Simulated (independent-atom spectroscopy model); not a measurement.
# Photoelectron survey of Sr₂SnO₄

Material: Sr₂SnO₄, density 5.821 g/cm³ (from a cell in the Crystallography Open Database). Peak areas are calculated for a homogeneous solid (computed cross sections, dipole angular factors, TPP-2M paths, tabulated binding energies of the elements, no chemical shifts). The TPP-2M gap parameter is set to 0, which shortens the paths if the solid is an insulator. Listed are full shells bound by more than 14 eV, with kinetic energy above 150 eV and area above 1 % of the strongest (a doublet is listed only if both partners pass the cuts on binding and kinetic energy, and then whole if its stronger partner passes 1 %); Auger lines and the 2s levels of N, O and F are left out, and shallow levels are bands in real solids.

Conditions: photon energy 1486.7 eV, 54.7° between source and analyser.

```csv
binding energy (eV),assignment,relative intensity
20.1,Sr 4p3/2,9.4
21.6,Sr 4p1/2,4.9
23.9,Sn 4d5/2,14.5
24.9,Sn 4d3/2,10.1
38.9,Sr 4s,5.3
83.6,Sn 4p,23.6
134.2,Sr 3d5/2,51.3
136.0,Sr 3d3/2,35.3
137.1,Sn 4s,6.9
270.0,Sr 3p3/2,70.0
280.3,Sr 3p1/2,35.9
358.7,Sr 3s,28.6
484.9,Sn 3d5/2,100.0
493.2,Sn 3d3/2,68.7
532.0,O 1s,77.4
714.6,Sn 3p3/2,53.7
756.5,Sn 3p1/2,25.2
884.7,Sn 3s,15.9
```
